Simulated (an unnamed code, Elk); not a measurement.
Files that Elk wrote for InHg, in atomic units. All numbers below come from DFT, PBE, all-electron APW+lo, Dirac cores, scalar-relativistic bands (Elk 11.2.3 with local patches).

```
CELL_PARAMETERS angstrom
1.78600 1.03115 4.38933
-1.78600 1.03115 4.38933
0.00000 -2.06230 4.38933
ATOMIC_POSITIONS crystal
In 0.50000 0.50000 0.50000
Hg 0.00000 0.00000 0.00000
```

The cell is COD entry 2106113, as deposited and not checked against the literature; nothing was relaxed.

The runs use a Γ-centred 11×11×11 k mesh, Fermi–Dirac smearing of 0.0272 eV, R·Kmax = 8 on the mean sphere radius, lmax = 10, no spin polarisation; the unnamed code's LAPW agrees with Elk's plain run of this crystal in finding no gap (where the two part, Elk's levels and gaps are left out).

EVALCORE.OUT

```
Species :    1 (In), atom :    1
 n =  1, l =  0, k =  1 :   -1018.945134    
 n =  2, l =  0, k =  1 :   -152.2012802    
 n =  2, l =  1, k =  1 :   -141.9075648    
 n =  2, l =  1, k =  2 :   -134.1575165    
 n =  3, l =  0, k =  1 :   -28.57250576    
 n =  3, l =  1, k =  1 :   -24.41918560    
 n =  3, l =  1, k =  2 :   -23.01919543    
 n =  3, l =  2, k =  2 :   -15.67598867    
 n =  3, l =  2, k =  3 :   -15.38914554    
 n =  4, l =  0, k =  1 :   -4.009042065    
Species :    2 (Hg), atom :    1
 n =  1, l =  0, k =  1 :   -3051.691147    
 n =  2, l =  0, k =  1 :   -540.1471769    
 n =  2, l =  1, k =  1 :   -518.1322214    
 n =  2, l =  1, k =  2 :   -446.5388144    
 n =  3, l =  0, k =  1 :   -127.9212629    
 n =  3, l =  1, k =  1 :   -118.0279328    
 n =  3, l =  1, k =  2 :   -102.1688336    
 n =  3, l =  2, k =  2 :   -85.83338316    
 n =  3, l =  2, k =  3 :   -82.43605250    
 n =  4, l =  0, k =  1 :   -27.87564699    
 n =  4, l =  1, k =  1 :   -23.63699023    
 n =  4, l =  1, k =  2 :   -19.80754114    
 n =  4, l =  2, k =  2 :   -12.89186261    
 n =  4, l =  2, k =  3 :   -12.17799390    
 n =  4, l =  3, k =  3 :   -3.278935498    
 n =  4, l =  3, k =  4 :   -3.124737064    
 n =  5, l =  0, k =  1 :   -4.002275459
```

EFG.OUT

```
(electric field gradient tensor is in Cartesian coordinates)
Species :    1 (In), atom :    1
 EFG tensor :
 -0.3163810440     -0.1348731611E-16 -0.4303949797E-17
 -0.1348731611E-16 -0.3163810440      0.1892501968E-11
 -0.4303949797E-17  0.1892501968E-11  0.6327620880    
 trace :   0.8881784197E-14
 eigenvalues :
 -0.3163810440     -0.3163810440      0.6327620880    
Species :    2 (Hg), atom :    1
 EFG tensor :
 -0.9657592057      0.1675351888E-16 -0.2207392727E-15
  0.1675351888E-16 -0.9657592056     -0.1773385847E-11
 -0.2207392727E-15 -0.1773385847E-11   1.931518411    
 trace :   0.1798561300E-13
 eigenvalues :
 -0.9657592057     -0.9657592056       1.931518411
```

LINENGY.OUT

```
Species : 1 (In), atom : 1
 APW functions :
  l = 0, energy derivative = 0 :   0.1500000000    
  l = 1, energy derivative = 0 :   0.1500000000    
  l = 2, energy derivative = 0 :   0.1500000000    
  l = 3, energy derivative = 0 :   0.1500000000    
  l = 4, energy derivative = 0 :   0.1500000000    
  l = 5, energy derivative = 0 :   0.1500000000    
  l = 6, energy derivative = 0 :   0.1500000000    
  l = 7, energy derivative = 0 :   0.1500000000    
  l = 8, energy derivative = 0 :   0.1500000000    
  l = 9, energy derivative = 0 :   0.1500000000    
  l = 10, energy derivative = 0 :   0.1500000000    
 local-orbital functions :
  l.o. = 1, l = 0, energy derivative = 0 :   0.1500000000    
  l.o. = 1, l = 0, energy derivative = 1 :   0.1500000000    
  l.o. = 2, l = 1, energy derivative = 0 :   0.1500000000    
  l.o. = 2, l = 1, energy derivative = 1 :   0.1500000000    
  l.o. = 3, l = 2, energy derivative = 0 :   0.1500000000    
  l.o. = 3, l = 2, energy derivative = 1 :   0.1500000000    
  l.o. = 4, l = 1, energy derivative = 0 :   0.1500000000    
  l.o. = 4, l = 1, energy derivative = 0 :   -2.482965497    
  l.o. = 5, l = 2, energy derivative = 0 :   0.1500000000    
  l.o. = 5, l = 2, energy derivative = 0 :  -0.2919320433    
Species : 2 (Hg), atom : 1
 APW functions :
  l = 0, energy derivative = 0 :   0.1500000000    
  l = 1, energy derivative = 0 :   0.1500000000    
  l = 2, energy derivative = 0 :   0.1500000000    
  l = 3, energy derivative = 0 :   0.1500000000    
  l = 4, energy derivative = 0 :   0.1500000000    
  l = 5, energy derivative = 0 :   0.1500000000    
  l = 6, energy derivative = 0 :   0.1500000000    
  l = 7, energy derivative = 0 :   0.1500000000    
  l = 8, energy derivative = 0 :   0.1500000000    
  l = 9, energy derivative = 0 :   0.1500000000    
  l = 10, energy derivative = 0 :   0.1500000000    
 local-orbital functions :
  l.o. = 1, l = 0, energy derivative = 0 :   0.1500000000    
  l.o. = 1, l = 0, energy derivative = 1 :   0.1500000000    
  l.o. = 2, l = 1, energy derivative = 0 :   0.1500000000    
  l.o. = 2, l = 1, energy derivative = 1 :   0.1500000000    
  l.o. = 3, l = 2, energy derivative = 0 :   0.1500000000    
  l.o. = 3, l = 2, energy derivative = 1 :   0.1500000000    
  l.o. = 4, l = 1, energy derivative = 0 :   0.1500000000    
  l.o. = 4, l = 1, energy derivative = 0 :   -2.103617719    
  l.o. = 5, l = 2, energy derivative = 0 :   0.1500000000    
  l.o. = 5, l = 2, energy derivative = 0 :  -0.5930100971E-02
```

Q: Convert the first atom's largest eigenvalue in EFG.OUT to Vzz in SI units.

A: Elk prints second derivatives of an electron's potential energy, so Vzz = −(0.6328) × 9.7174×10²¹ V/m² = -6.15×10²¹ V/m².

Q: The reference level, the Fermi level, lies at 0.23746 Ha. How far below it, in eV, is the 2p3/2 level of the first atom?

A: 3657.1 eV.

Wall-clock times with 2 atoms in the input: unnamed code, 68 s on one thread of Arm Neoverse V1. Each time covers all that its run computed. Some hosts were shared, so the times are rough. The unnamed code was a development build.
